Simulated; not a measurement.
A run of the program:

The input input.yaml:

```yaml
crystal:
  lattice:
    - [-2.0716790538, 2.0716790538, 4.9449386257]
    - [2.0716790538, -2.0716790538, 4.9449386257]
    - [2.0716790538, 2.0716790538, -4.9449386257]
  atoms:
    - { symbol: La, position: [0.0, 0.0, 0.0] }
    - { symbol: Cu, position: [0.75, 0.25, 0.5] }
    - { symbol: Cu, position: [0.25, 0.75, 0.5] }
    - { symbol: Si, position: [0.37662911, 0.37662911, 0.0] }
    - { symbol: Si, position: [0.62337089, 0.62337089, 0.0] }
hamiltonian:
  xc: pbe
  pseudopotentials: { kind: paw }
kpoints:
  mp_grid: { grid: [9, 9, 9] }
scf:
  occupations: { method: fermi_dirac, width: 0.05 }
output:
  forces: true
  stress: true
  eigenvalues: true
```

Potentials or basis: built-in PAW.

Command:

```console
$ dft run input.yaml --threads 2 --pin off --max-ram 5120MiB --backend cpu --events-out ev --progress --plain --runs-dir out
```

Hardware: 2 threads of AMD EPYC 7B13 (Zen 3), with other jobs on the host.

Question: Estimate the wall time of this run.

Answer: Wall time 6.1 s on 2 threads of AMD EPYC 7B13 (Zen 3), on a shared host, peak memory 0.55 GiB. Counts: scf iterations 8, plane waves 1661, k points 75, bands 35.
